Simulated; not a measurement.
# Calculated gradients around a point defect for GaN with Ge replacing Ga

Defect: Ge replacing Ga, cell charge +1, 48 atoms; a supercell of GaN (wurtzite type, P6_3mc) built from a COD entry (the entry's cell lengths or inner coordinates differ somewhat from later room-temperature determinations), with all atoms left at the host's positions.

```xyz
48
Lattice="6.3600 0.0000 0.0000 -4.7700 8.2619 0.0000 0.0000 0.0000 10.3320" Properties=species:S:1:pos:R:3 pbc="T T T"
Ge    0.0000    1.8360    0.0000
Ga    0.0000    1.8360    5.1660
Ga   -1.5900    4.5899    0.0000
Ga   -1.5900    4.5899    5.1660
Ga   -3.1800    7.3439    0.0000
Ga   -3.1800    7.3439    5.1660
Ga    3.1800    1.8360    0.0000
Ga    3.1800    1.8360    5.1660
Ga    1.5900    4.5899    0.0000
Ga    1.5900    4.5899    5.1660
Ga    0.0000    7.3439    0.0000
Ga    0.0000    7.3439    5.1660
Ga    1.5900    0.9180    2.5830
Ga    1.5900    0.9180    7.7490
Ga    0.0000    3.6719    2.5830
Ga    0.0000    3.6719    7.7490
Ga   -1.5900    6.4259    2.5830
Ga   -1.5900    6.4259    7.7490
Ga    4.7700    0.9180    2.5830
Ga    4.7700    0.9180    7.7490
Ga    3.1800    3.6719    2.5830
Ga    3.1800    3.6719    7.7490
Ga    1.5900    6.4259    2.5830
Ga    1.5900    6.4259    7.7490
N     0.0000    1.8360    1.9373
N     0.0000    1.8360    7.1033
N    -1.5900    4.5899    1.9373
N    -1.5900    4.5899    7.1033
N    -3.1800    7.3439    1.9373
N    -3.1800    7.3439    7.1033
N     3.1800    1.8360    1.9373
N     3.1800    1.8360    7.1033
N     1.5900    4.5899    1.9373
N     1.5900    4.5899    7.1033
N     0.0000    7.3439    1.9373
N     0.0000    7.3439    7.1033
N     1.5900    0.9180    4.5203
N     1.5900    0.9180    9.6863
N     0.0000    3.6719    4.5203
N     0.0000    3.6719    9.6863
N    -1.5900    6.4259    4.5203
N    -1.5900    6.4259    9.6863
N     4.7700    0.9180    4.5203
N     4.7700    0.9180    9.6863
N     3.1800    3.6719    4.5203
N     3.1800    3.6719    9.6863
N     1.5900    6.4259    4.5203
N     1.5900    6.4259    9.6863
```

Atom numbers follow the list; atoms alike are taken as one site, whose name carries the number of the first.

The defect sits at fractional position (0.1667, 0.2222, 0.0000).

Computed with an electronic-structure code: DFT, PBE, plane waves and PAW, scalar-relativistic, 420 eV cutoff, Γ-centred 4×3×2 k-points, Fermi–Dirac smearing 0.01 eV, cell charge +1.

C_Q = eQV_zz/h, which is 24.18 MHz for Q = 1 b and V_zz = 10²¹ V/m²; η = (V_xx − V_yy)/V_zz.

Moments used: Q(73Ge) = -196.0 mb; Q(14N) = 20.44 mb; Q(69Ga) = 171.0 mb.

The last gradient column comes from a run on the pure host: its own cell of 4 atoms at the same lattice, PBE, 12×12×7 k-points, atoms as given. Small differences can come from the two k-meshes. Its pressure is 7 GPa.

Q: What gradients do the nuclei at and around the defect feel?

A: The run is not spin-polarised.

```tsv
site	atoms alike	distance (Å)	to the next image (Å)	V_zz (10²¹ V/m²)	η	C_Q (MHz)	V_zz (η) in the pure host
Ge	1	0.00	6.36	-0.63	0.23	3.01	Ga -0.24 (0.00)
N25	1	1.94	6.65	3.28	0.04	1.62	0.071 (0.00)
N40	1	1.95	6.65	3.19	0.07	1.58	0.071 (0.00)
N44	1	1.95	4.90	3.19	0.11	1.58	0.071 (0.00)
N38	1	1.95	4.90	3.17	0.11	1.57	0.071 (0.00)
Ga15	1	3.17	7.11	2.06	0.27	8.54	-0.24 (0.00)
Ga16	1	3.17	7.11	1.83	0.21	7.58	-0.24 (0.00)
Ga19	1	3.17	5.50	1.93	0.44	7.98	-0.24 (0.00)
Ga20	1	3.17	5.50	1.90	0.18	7.85	-0.24 (0.00)
Ga8	1	6.07	6.07	0.24	0.97	0.974	-0.24 (0.00)
N41	1	6.64	6.64	0.21	0.22	0.104	0.071 (0.00)
```

The nearest sites are listed, then the nearest (where missing) and the farthest of each element: 11 of 48 sites, with |V_zz| up to 2.19 on the others.

Against the pure host, among the host's own atoms, the gradient tensor moves most on N40 at 1.95 Å, by 3.22 along its most changed direction (V_zz from 0.071 to 3.19, now along another axis); on N41, the farthest listed (6.64 Å), it moves by 0.14. On N40, N44, N38, Ga15 and Ga19 the largest value lies along another axis than in the host, so the two V_zz can't be compared directly. On Ga16 and Ga20 the defect's part outweighs the host's, and V_zz turns sign along the same axis.

The impurity has 4 N at 1.94–1.95 Å.

The defect repeats with the cell of 48 atoms, so it feels its images. Ga8 and N41 lie about as near to a second image as to the first, so V_zz and η there (zeros too) aren't those beside a lone defect. The shape of the repeated cell lowers the symmetry of the defect's site from 3m to 1, so η and the spread among like neighbours partly reflect the cell. A uniform background compensates the cell's charge. The cell keeps the host's lattice, and with the defect in it the PBE pressure is 8 GPa (in a charged cell this depends on the convention for the mean potential). The neighbours have not yet relaxed around the defect (largest force 1.5 eV/Å), and relaxing can change the values around it severalfold. Where η is near 1 the sign of V_zz means little.

Hardware: 4 threads of Arm Neoverse V1 (aarch64; 8 cores open to the job, memory cap 8.0 GiB, no GPU), a shared host with a load of 0.8 a core. Wall time 2.2 min, CPU time 8.4 min, peak memory 3.6 GiB.
